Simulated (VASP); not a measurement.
Here is a VASP 6.6.1 calculation.

The input INCAR:

```
SYSTEM = As2Ru
  PREC = Accurate
  ENCUT = 520
  EDIFF = 1E-6
  ISMEAR = 0
  SIGMA = 0.05
  LREAL = .False.
  LASPH = .True.
  NELM = 100
  ALGO = Normal
  ISIF = 2
  LWAVE = .False.
  LCHARG = .True.
  LDIPOL = .True.
  IDIPOL = 3
  DIPOL = 0.5 0.5 0.500
  GGA = PE
  LELF = .True.
  LVHAR = .True.
  LVACPOTAV = .True.
```

File KPOINTS:

```
Automatic mesh
0
Gamma
  9 5 1
  0 0 0
```

The input POSCAR:

```
As2Ru
1.0
    2.9685000000      0.0000000000      0.0000000000
    0.0000000000      5.4279000000      0.0000000000
    0.0000000000      0.0000000000     22.8331311200
As Ru
6 3
Direct
    0.5000000000      0.6700000000      0.3284700622
    0.5000000000      0.3300000000      0.4007217001
    0.0000000000      0.8300000000      0.4638741811
    0.0000000000      0.1700000000      0.5361258189
    0.5000000000      0.6700000000      0.5992782999
    0.5000000000      0.3300000000      0.6715299378
    0.0000000000      0.0000000000      0.3645958811
    0.5000000000      0.5000000000      0.5000000000
    0.0000000000      0.0000000000      0.6354041189
```

Potentials or basis: VASP PAW PBE potentials, release 64 (As, Ru_pv).

The run is started by

```bash
$ cat potpaw_PBE.64/As/POTCAR potpaw_PBE.64/Ru_pv/POTCAR > POTCAR
$ mpirun -np 1 vasp_std > vasp.out
```

What does it give for the ionisation potential of the upper face?

4.94 eV.

Predict the largest force.

1.770 eV/Å.

Forces in eV/Å, atoms in the order of the input:
```
As   0.000  0.035 -0.840
As   0.000  0.142 -0.416
As   0.000  0.028 -1.122
As   0.000 -0.028  1.122
As   0.000 -0.142  0.416
As   0.000 -0.035  0.840
Ru   0.000 -0.508  1.696
Ru   0.000  0.000  0.000
Ru   0.000  0.508 -1.696
```

Timing: the VASP run behind this took 5.3 min (wall time) on one MPI rank of AMD EPYC 7R43 (Zen 3). The host was shared with other jobs, which can slow a run.
